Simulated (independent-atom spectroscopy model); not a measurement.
**PrS: calculated X-ray and electron spectroscopy data**

Density 6.076 g/cm³ (from a cell in the Crystallography Open Database); formula mass 173 g/mol; mass fractions Pr 81.5 %, S 18.5 %.

**Electron backscattering and penetration.** Monte Carlo simulation with 6000 electron tracks, free-atom Dirac elastic cross sections and the Joy-Luo stopping power; no straggling, secondaries or channelling.

Beam tilt 60° from the normal.

| beam (keV) | backscatter coefficient | mean exit energy / beam energy | depth holding 99 % of tracks (nm) | median deposition depth (nm) | radius holding 90 % of exits (nm) |
| --- | --- | --- | --- | --- | --- |
| 5 | 0.55 | 0.77 | 160 | 38 | 95 |
| 7 | 0.55 | 0.79 | 270 | 66 | 150 |
| 30 | 0.58 | 0.82 | 2700 | 730 | 1500 |

**Microprobe k-ratios.** Simulated microprobe data: single-scattering Monte Carlo (8000 tracks, Dirac elastic cross sections, Joy-Luo stopping), k-ratios against notional pure-element standards, absorption on the way out, no fluorescence or Coster-Kronig feeding. H to Be give no line.

Beam 15 keV at normal incidence, take-off angle 52.5°.

```
 line  mass share (%)  k-ratio  k / mass fraction  escaping fraction  mean depth (nm)
Pr Lα            81.5    0.756               0.93               0.95              230
 S Kα            18.5    0.173               0.93               0.72              280
```

Of two timed runs behind this (inputs of 2 atoms), the shorter took 1.4 s of wall time and the longer 1.7 s, on one thread of Intel Xeon at 2.6 GHz (Ice Lake). The hosts were shared with other jobs.
